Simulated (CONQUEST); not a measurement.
The system is WO3.

```
W O
1.0
     3.80620    0.00000    0.00000
     0.00000    3.80620    0.00000
     0.00000    0.00000    3.80620
W O
1 3
Direct
  0.00000 0.00000 0.00000
  0.00000 0.00000 0.50000
  0.00000 0.50000 0.00000
  0.50000 0.00000 0.00000
```

The cell comes from a database or a generator and needn't be the stable form of this composition.

Program: CONQUEST 1.3. Alike in all runs: cell as given. Hardware: 1 thread of Intel(R) Xeon(R) Platinum 8259CL CPU @ 2.50GHz (Skylake/Cascade Lake), on a shared host.

Question: Order these runs on this cell by their wall time, lowest first.
A. task single point; level PBEint; potentials or basis PseudoDojo NC PBEsol, DZP, grid cutoff 250 Ha; spin collinear, random start; k mesh 7 × 7 × 7; smearing fermi-dirac 0.05 eV; other keys SC.WaveDependentMetric = T
B. task density of states; level PBEsol; potentials or basis PseudoDojo NC PBEsol, DZP, grid cutoff 120 Ha; spin off; k mesh 6 × 6 × 6; smearing methfessel-paxton of order 1 0.05 eV
C. task band structure; level PBEint; potentials or basis PseudoDojo NC PBEsol, DZP, grid cutoff 250 Ha; spin collinear, random start; k mesh 7 × 7 × 7; smearing fermi-dirac 0.05 eV; other keys SC.WaveDependentMetric = T

Answer: C (20 s), B (98 s), A (300 s).

Caveats: spin-orbit coupling is left out, which moves the levels of the heavy elements; the basis of atomic orbitals isn't converged, which shifts pressures, moduli and gaps; an odd mesh through Γ misses points on the zone boundary, where band edges often lie (some runs).
